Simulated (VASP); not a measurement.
Set up this calculation in VASP 6.6.1, as the native input.

| Quantity | Value |
| --- | --- |
| Task | single point |
| Functional | r2SCAN |
| Potentials or basis | VASP PAW PBE potentials, release 64 (Ca_sv, F) |
| Cutoff | 520 eV |
| k mesh | 8 × 8 × 8 |
| Occupations | gaussian, width 0.05 eV |
| Spin | no spin polarisation |
| Dipole correction | no |
| Further INCAR settings | ALGO = Normal; EDIFF = 1e-07; NBANDS = 19 |

The system is CaF2.

```
Ca F
1.0
     0.00000    2.73125    2.73125
     2.73125    0.00000    2.73125
     2.73125    2.73125    0.00000
Ca F
1 2
Direct
  0.00000 0.00000 0.00000
  0.21796 0.28204 0.28204
  0.71796 0.78204 0.78204
```

The cell isn't the ideal one: all F atoms moved +0.175 Å, as atom 2 along Cartesian [1 0 0].

One way to write it, as run:

POSCAR

```
CaF2
1.0
    0.0000000000      2.7312500000      2.7312500000
    2.7312500000      0.0000000000      2.7312500000
    2.7312500000      2.7312500000      0.0000000000
Ca F
1 2
Direct
    0.0000000000      0.0000000000      0.0000000000
    0.2179633867      0.2820366133      0.2820366133
    0.7179633867      0.7820366133      0.7820366133
```

INCAR.step1

```
SYSTEM = CaF2
ALGO     = Normal         ! electronic algorithm
EDIFF    = 1E-4           ! SCF threshold, eV
ENCUT    = 520            ! plane-wave cutoff, eV
GGA      = PE             ! functional
ISMEAR   = 0              ! smearing method
LASPH    = .TRUE.         ! aspherical terms in the spheres
LCHARG   = .FALSE.        ! write CHGCAR
LREAL    = .FALSE.        ! projectors in reciprocal space
LWAVE    = .TRUE.         ! write WAVECAR
NBANDS   = 19             ! bands
NELM     = 100            ! most SCF steps
PREC     = Accurate       ! precision mode
SIGMA    = 0.05           ! smearing width, eV
```

INCAR.step2

```
SYSTEM = CaF2
ALGO     = Normal         ! electronic algorithm
EDIFF    = 1E-7           ! SCF threshold, eV
ENCUT    = 520            ! plane-wave cutoff, eV
ISIF     = 2              ! what is computed and relaxed
ISMEAR   = 0              ! smearing method
ISTART   = 1            
LASPH    = .TRUE.         ! aspherical terms in the spheres
LCHARG   = .FALSE.        ! write CHGCAR
LMIXTAU  = .TRUE.       
LREAL    = .FALSE.        ! projectors in reciprocal space
LWAVE    = .FALSE.        ! write WAVECAR
METAGGA  = R2SCAN         ! meta-GGA
NBANDS   = 19             ! bands
NELM     = 100            ! most SCF steps
PREC     = Accurate       ! precision mode
SIGMA    = 0.05           ! smearing width, eV
```

KPOINTS

```
k-points
0
G
  8 8 8
  0 0 0
```

Potentials or basis: VASP PAW PBE potentials, release 64 (Ca_sv, F).

The run is started by

```bash
$ cat potpaw_PBE.64/Ca_sv/POTCAR potpaw_PBE.64/F/POTCAR > POTCAR
$ cp INCAR.step1 INCAR
$ mpirun -np 1 vasp_std > vasp.out
$ cp INCAR.step2 INCAR
$ mpirun -np 1 vasp_std > vasp.out
```

Results of the run:

```yaml
Pressure: 0.8 GPa
Largest_force: 0.909 eV/Å
Band_gap_on_the_k_mesh: 7.89 eV, indirect (least direct gap 8.20 eV)
```

Caveat: the PAW data sets were made with another functional, which shifts forces and pressure a little.

Run time: 100 s on 1 thread of Intel(R) Xeon(R) 6975P-C (Granite Rapids), on a shared host, peak memory 0.19 GiB.
